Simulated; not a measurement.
Run on MnAu (P4/mmm) — spin–orbit coupling, moments along [001]

These are results of DFT, PBE, PAW with the program's default frozen-core files, fully relativistic files with spin-orbit coupling, not measurements.

Command: `dft run input.yaml --threads 3 --pin off --max-ram 6144MiB --backend cpu --events-out ev --progress --plain --runs-dir out`

```yaml
crystal:
  lattice:
    - [3.188725, 0.0, 0.0]
    - [0.0, 3.188725, 0.0]
    - [0.0, 0.0, 3.309863]
  atoms:
    - { symbol: Mn, position: [0.5, 0.5, 0.5], spin: 3.9, spin_axis: [0.0, 0.0, 1.0] }
    - { symbol: Au, position: [0.0, 0.0, 0.0] }
magnetization:
  noncollinear: true
  spin_orbit: true
kpoints:
  mp_grid: { grid: [8, 8, 8] }
scf:
  occupations: { method: fermi_dirac, width: 0.1 }
  convergence: { dr2_threshold: 1.0e-09 }
  max_iter: 120
  lower_state_search: "off"
hamiltonian:
  xc: pbe
  pseudopotentials: { kind: paw_fr }
output:
  eigenvalues: false
  hubbard: { sites: [{ species: Mn, l: d }, { species: Au, l: d }] }
```

The program prints:

```
settings of this run that can trade accuracy for cost: output.eigenvalues: false. Do not mix this run's numbers with those of runs without the same settings; the input reference describes each key
Engine: dft
Pseudopotentials: kind: paw_fr
Pseudopotential: Mn, paw_fr, valence charge 15, recommended cutoff 420 eV (normal), Mn.paw#standard-fr
Pseudopotential: Au, paw_fr, valence charge 19, recommended cutoff 420 eV (normal), Au.paw#standard-fr
Functional definition: PBE
  parameter kappa = 0.804
  parameter beta = 0.06672455060314922
  exchange = pbe_x(kappa = kappa, mu = beta*pi^2/3)
  correlation = pbe_c(beta = beta)
Crystal: 2 atoms, lattice volume = 33.655 Å³
Basis set: ecut = 420 eV, 675 PW (Γ)
Bands: 42, of which v1, the nominal top of the filled ones, is band 34 counted from 1 (33 counted from 0)
Symmetry: 8 space group operations + 8 with time reversal
Magnetic group: BNS 123.345 (UNI 1005), of the structure as read, at distance tolerance 3.2e-5 Å
k-points: 75 of 512 (time reversal used)
Projection manifold: j_resolved (fully-relativistic pseudo-atomic orbitals)
Non-local potential: Mn, projectors of the file, l = 0: 3, l = 1: 4, l = 2: 6, l = 3: 2
Non-local potential: Au, projectors of the file, l = 0: 3, l = 1: 4, l = 2: 4, l = 3: 2
PAW form: soft (Blöchl's): semilocal exchange-correlation on the pseudo side does not see the compensation charge
PAW one-centre angular grid: Mn, 590 points (default); XC on 64 Gauss nodes
PAW one-centre angular grid: Au, 590 points (default); XC on 64 Gauss nodes
Initial density: superposition of atomic densities (chi_scale 0.1, normalization cell, long waves kept (reshape's long-wave potential 0.00 eV rms))
Starting moments: Σ|m| = 3.9 μB on 1 of 2 sites
Initial wavefunctions: pseudopotential atomic-orbital guess
Functional: x = pbe(κ = 0.804, μ = 0.2195149727645171), c = pbe(β = 0.06672455060314922)
SCF iter   1: F=—  HF=-17106.400464 eV  |F-HF|=—  |Δ(HF+E_count)|=         —  Δρ=7.70e-1  dr2=2.80e2  dr2_m=1.35e1  ethr=3.10e-3  |M|=5.47e-1 ∫|m|=6.01e-1 μB  |m|>n=0.0e0 m-floor=0.0e0 τ_xc=0.0e0 mc-row=0.0e0  β_m=0.30  ⟨swp⟩=8.4  Hψ=15122  notcnv=0
preconditioner: auto → none  [metal: Δε(μ)=0.018 eV  Ē_g=6.551 eV  σ=0.100 eV  W_gap=0.05  n_scr=6 (ndim 8)  ℏωp=27.2 eV  f_vac=0.000  D(μ)=2.13/eV (n_scr^D=26)  sad-step TF]
SCF iter   2: F=—  HF=-17089.347620 eV  |F-HF|=—  |Δ(HF+E_count)|=    1.71e1  Δρ=3.25e-1  dr2=2.66e1  dr2_m=4.43e-1  ethr=3.10e-3  |M|=2.60e0 ∫|m|=2.64e0 μB  |m|>n=0.0e0 m-floor=0.0e0 τ_xc=1.0e-3 mc-row=0.0e0  β_m=1.00  ⟨swp⟩=4.8  Hψ=9221  notcnv=0  defer=10
[...]
SCF iter  13: F=—  HF=-17085.837783 eV  |F-HF|=—  |Δ(HF+E_count)|=   6.83e-8  Δρ=2.17e-5  dr2=1.98e-8  dr2_m=3.73e-8  ethr=4.21e-9  |M|=4.10e0 ∫|m|=4.26e0 μB  |m|>n=0.0e0 m-floor=0.0e0 τ_xc=3.6e-3 mc-row=0.0e0  β_m=0.85  ⟨swp⟩=2.0  Hψ=4171  notcnv=0  defer=4
[...]
Absolute magnetization: 4.2608 μB (∫|m|, with the PAW one-centre terms)
  site 0: m = (-0.0000, +0.0000, +3.9317) μB, |m| = 3.9317 μB  (R = 1.15 Å)
  site 1: m = (+0.0000, +0.0000, +0.0829) μB, |m| = 0.0829 μB  (R = 1.15 Å)
Free energy (F): -17085.837783 eV
Harris-Foulkes:  -17085.837783 eV  (|F-HF|=2.18e-11)
Internal energy: -17085.798637 eV  (E = F + TS)
E sigma→0 (E₀):  -17085.818210 eV
Entropy (-TS):   -0.039146 eV (-19.573 meV/atom)
Fermi energy:    17.045005 eV
--- Per-component energies (eV) ---
  E_band       = -500.758526
  E_kinetic    = 903.458783
  E_local      = -3749.705740  (includes V_loc(G=0)·N_el)
  E_nonlocal   = 308.124389
  E_hartree    = 1558.188294
  E_xc         = -340.207726
  E_vxc        = -418.697564  (∫ρ·V_xc dr)
  E_paw        = -11038.712317  (= ΣΔE_a)
  E_vpaw       = -660.316230  (= ΣTr[D̂ρ^β])
  E_aug_tail   = 0.001370  (compensation charges beyond the density's cutoff)
  E_ewald      = -4726.945689
  E_smearing   = -0.039146  (= −TS)
  E_closure    = 0.000000  (closes the sum)
  Σ components = -17085.837783   (vs F -17085.837783, Δ=0.00e0)
--- Occupation matrices: 2 shells (Löwdin-built; ε = 2.00e-2, provisional) ---
  Mn0 d_3D: site group D4h (4/mmm)
  Mn0 d_3D spinor Tr n = 5.6238  λ = 0.074 0.080 0.204 0.207 0.207 0.958 0.960 0.961 0.985 0.988  [2× z2 0.50 (Eg 1.00) E1/2g(0.50) | 3× xy 0.33 (T2g 1.00) E3/2g(0.67) | 3× xz 0.33 (T2g 1.00) E3/2g(0.67) | 2× z2 0.50 (Eg 1.00) E1/2g(0.50)]
  Au1 d_5D: site group D4h (4/mmm)
  Au1 d_5D spinor Tr n = 9.6684  λ = 0.937 0.942 0.948 0.959 0.963 0.975 0.979 0.983 0.990 0.992  [10× z2 0.20 (T2g 0.60) E3/2g(0.60)]
  Tr n, λ and their labels are of the run-group-symmetrised matrices; stabiliser: 16 of 32 elements of G0×{1,Θ} (closed), max defect 3.7e-15 at τ = 4.2e-3
settings of this run that can trade accuracy for cost: output.eigenvalues: false. Do not mix this run's numbers with those of runs without the same settings; the input reference describes each key
```

occupations.tsv:

```
# site	symbol	l	channel	k	occupation	cluster	real_ylm_label	real_ylm_weight	cubic_label	cubic_weight	pseudocubic_irrep	site_irrep	w_site_irrep	cell_site_irrep	w_cell_site_irrep
# site_irrep/w_site_irrep = the cluster's dominant irrep under the shell's site group (Mulliken, in the setting of the per-shell frame z, x; double-valued rows on a spinor block under rep=spin_orbital) and its weight, the cluster's purity; - without a site group
# cell_site_irrep/w_cell_site_irrep = the same under the site's group on the run's cell, the crystal's operations that keep its lattice, with its own per-shell comment where it differs; - as there, and where that group is no smaller or either group is refused
# basis = Löwdin-built
# labels = run-group-symmetrised matrices
# epsilon = 0.02 provisional = true under_converged = false
# stabiliser = 16/32 closed max_defect = 3.7414e-15 tolerance = 0.0042426
# site 0 Mn l=2_3D: orbit=0, site group D4h (4/mmm), |G|=16, z=[0.000000, 0.000000, 1.000000], x=[1.000000, 0.000000, 0.000000], rep=spin_orbital
0	Mn	2_3D	spinor	0	0.074003	0	z2	0.5000	z2	0.5000	Eg	E1/2g	0.5000	-	-
0	Mn	2_3D	spinor	1	0.079867	0	z2	0.5000	z2	0.5000	Eg	E1/2g	0.5000	-	-
0	Mn	2_3D	spinor	2	0.204383	1	xy	0.3333	xy	0.3333	T2g	E3/2g	0.6667	-	-
0	Mn	2_3D	spinor	3	0.206976	1	xy	0.3333	xy	0.3333	T2g	E3/2g	0.6667	-	-
0	Mn	2_3D	spinor	4	0.207134	1	xy	0.3333	xy	0.3333	T2g	E3/2g	0.6667	-	-
0	Mn	2_3D	spinor	5	0.958238	2	xz	0.3333	xz	0.3333	T2g	E3/2g	0.6667	-	-
0	Mn	2_3D	spinor	6	0.959505	2	xz	0.3333	xz	0.3333	T2g	E3/2g	0.6667	-	-
0	Mn	2_3D	spinor	7	0.961389	2	xz	0.3333	xz	0.3333	T2g	E3/2g	0.6667	-	-
0	Mn	2_3D	spinor	8	0.984740	3	z2	0.4999	z2	0.4999	Eg	E1/2g	0.5000	-	-
0	Mn	2_3D	spinor	9	0.987548	3	z2	0.4999	z2	0.4999	Eg	E1/2g	0.5000	-	-
# Tr n = 5.623783
# site 1 Au l=2_5D: orbit=1, site group D4h (4/mmm), |G|=16, z=[0.000000, 0.000000, 1.000000], x=[1.000000, 0.000000, 0.000000], rep=spin_orbital
1	Au	2_5D	spinor	0	0.937328	0	z2	0.2000	z2	0.2000	T2g	E3/2g	0.6000	-	-
1	Au	2_5D	spinor	1	0.941556	0	z2	0.2000	z2	0.2000	T2g	E3/2g	0.6000	-	-
1	Au	2_5D	spinor	2	0.947570	0	z2	0.2000	z2	0.2000	T2g	E3/2g	0.6000	-	-
1	Au	2_5D	spinor	3	0.959182	0	z2	0.2000	z2	0.2000	T2g	E3/2g	0.6000	-	-
1	Au	2_5D	spinor	4	0.963129	0	z2	0.2000	z2	0.2000	T2g	E3/2g	0.6000	-	-
1	Au	2_5D	spinor	5	0.974929	0	z2	0.2000	z2	0.2000	T2g	E3/2g	0.6000	-	-
1	Au	2_5D	spinor	6	0.978942	0	z2	0.2000	z2	0.2000	T2g	E3/2g	0.6000	-	-
1	Au	2_5D	spinor	7	0.983417	0	z2	0.2000	z2	0.2000	T2g	E3/2g	0.6000	-	-
1	Au	2_5D	spinor	8	0.990399	0	z2	0.2000	z2	0.2000	T2g	E3/2g	0.6000	-	-
1	Au	2_5D	spinor	9	0.991953	0	z2	0.2000	z2	0.2000	T2g	E3/2g	0.6000	-	-
# Tr n = 9.668405
```

Site moments (μB): Mn1 (0.00, 0.00, 3.93); Au2 (0.00, 0.00, 0.08). Cell moment 4.10 μB.

The runs typed with the search for lower states off end where their start leads. None of this fixes the real material's magnetic order: only patterns that fit the cell were computed, at zero temperature, with a functional that can overstate moments.

It took 16 s on 3 threads of Arm Neoverse V2, with other jobs on the host, peak memory 0.55 GiB.
